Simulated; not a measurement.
GdCu2

Level of theory: DFT, r²SCAN, scalar-relativistic, collinear spin; plane waves to 500 eV with PAW datasets, 8×8×8 k-mesh, Gaussian smearing of 0.05 eV; PAW files: the program's generated set soft_2.

```
Cu Gd
1.0
    -2.15856    3.43507    3.62516
     2.15856   -3.43507    3.62516
     2.15856    3.43507   -3.62516
Cu Gd
4 2
Direct
  0.88998 0.33469 0.55529
  0.11002 0.66531 0.44471
  0.72060 0.66531 0.05529
  0.27940 0.33469 0.94471
  0.70607 0.95607 0.75000
  0.29393 0.04393 0.25000
```

The chain of runs began from a structure of the Materials Project database, expanded in volume; all values here are this work's own. Such entries can be computed or ordered models and not known phases.

Magnetic state: ferromagnetic, site spin moments Gd 7.13 μB.

Cell and atoms are those of this level's equilibrium.

Path: Γ–X–F2 | Σ0–Γ–Y0 | U0–X | Γ–R–W–S–Γ–T–W, with Γ = (0.000, 0.000, 0.000), X = (0.500, 0.500, -0.500), F2 = (0.339, 0.661, -0.339), Σ0 = (-0.339, 0.339, 0.339), Y0 = (0.474, -0.474, 0.474), U0 = (0.526, 0.474, -0.474), R = (0.000, 0.500, 0.000), W = (0.250, 0.250, 0.250), S = (0.500, 0.000, 0.000), T = (0.000, 0.000, 0.500) in reciprocal vectors of the calculation's cell.

Q: Is it a metal or an insulator, and if it has a gap, where are the band edges on this path?

A: A metal: bands cross the Fermi level.

Bands as a text map, energy in eV from the Fermi level (dashes), each leg drawn with the same width, + spin up, o spin down, # both:
```
  5.57 |oooo+++++++   o oooo#+o+++++++oo#oooo###o##o#####oooo o ooooooo
  5.14 |o#+#o   oooooo #+oo####++     ooo+oooooo   +    o##o+++o       
  4.71 |+oo ooooooooo ooo++o+o ooooooo++ooooooooooo#+ooo  o+#++#ooooooo
  4.29 |#+ooooo   oooo#o+#### #ooooooo#####o##++++# o++++####o+++++++++
  3.86 |++#######+#### +o++ o++#######+++#++++++        #+ ++ o+       
  3.43 |++++o##########o++++ o########+++ ###++++++#####o ++ o ++++++++
  3.00 |   o####oo   +#++  ++ o#######   +   oo   + oooo +  +++        
  2.57 |  #+#ooo#+++++++   oo# ooooooo    +    oooo#o#+++    +o     ooo
  2.14 |ooo####+#o#### oooo oo########ooooo###ooooo ####ooooooooooooooo
  1.71 |ooo#######oooo#oooooo#########oooooooo##ooo##ooooooooo#oooooooo
  1.29 |oo##ooo####ooooo oo###ooooooooooooooooo#####+###o oo   #ooo####
  0.86 |## ####  + ++##+###oo  #########o#ooo###++ooo+++########+++++++
  0.43 | o#++++  #++++oo#  o#+#+++++++  #######ooo###ooo##o o##+    ooo
  0.00 |##+----#--#oo-++###+#o--------###o###+++-+###########++ooooo---
 -0.43 |+#o     o  ++o#+#++# +        +##+ #++++++++#++++++++# ++++++++
 -0.86 |#o+o    + ooo+  +##++ o       ##++#+o       #oooo ##++o        
 -1.29 | + +o   oo+++ +# + #  +        +o#+ +o     #+++++#+ o +o       
 -1.71 |o # +###++oooo# #oooo  #######oo+ #  +oo o#+      oo#  ####oo  
 -2.14 |+###############+++++#########++##########       #+++##########
 -2.57 |###############################################################
 -3.00 |###############################################################
 -3.43 |###############################################################
 -3.86 |###############################################################
 -4.29 |++###+#########+o++ +##++++++++++#######+##+   +++++ o#####++++
 -4.71 |###o########### +###oo#################oooo      o###+ #ooooooo
 -5.14 |   +####+++++ o     +++#######     ++++++###o  o#+     o+++++++
 -5.57 |++++++++++++++++++++++#+++++++++++#++++++++#+##++++++++++++++++
 -6.00 |   o                  +           +        +###o      o        
        Γ    X     FΣ     Γ    YU    XΓ    R    W     S    Γ    T     W
```

Without a U the 4f levels of Gd lie too near the Fermi level, so their share of the states there, and what hangs on it, is overstated. Spin–orbit coupling, which matters for such heavy elements, is left out. The run wasn't fully tested for a lower electronic state. Site moments are of spin, integrated over atomic spheres.

The run behind this (6 atoms in its input, 2 SCF iterations) took 3.8 min on 4 threads of Arm Neoverse V2, with a peak memory of 3.3 GiB. Command: `dft run input.yaml --threads 4 --pin off --max-ram 7168MiB --backend cpu --events-out ev --progress --plain --runs-dir out`. The host was shared, so the time is rough. The program was a development build.
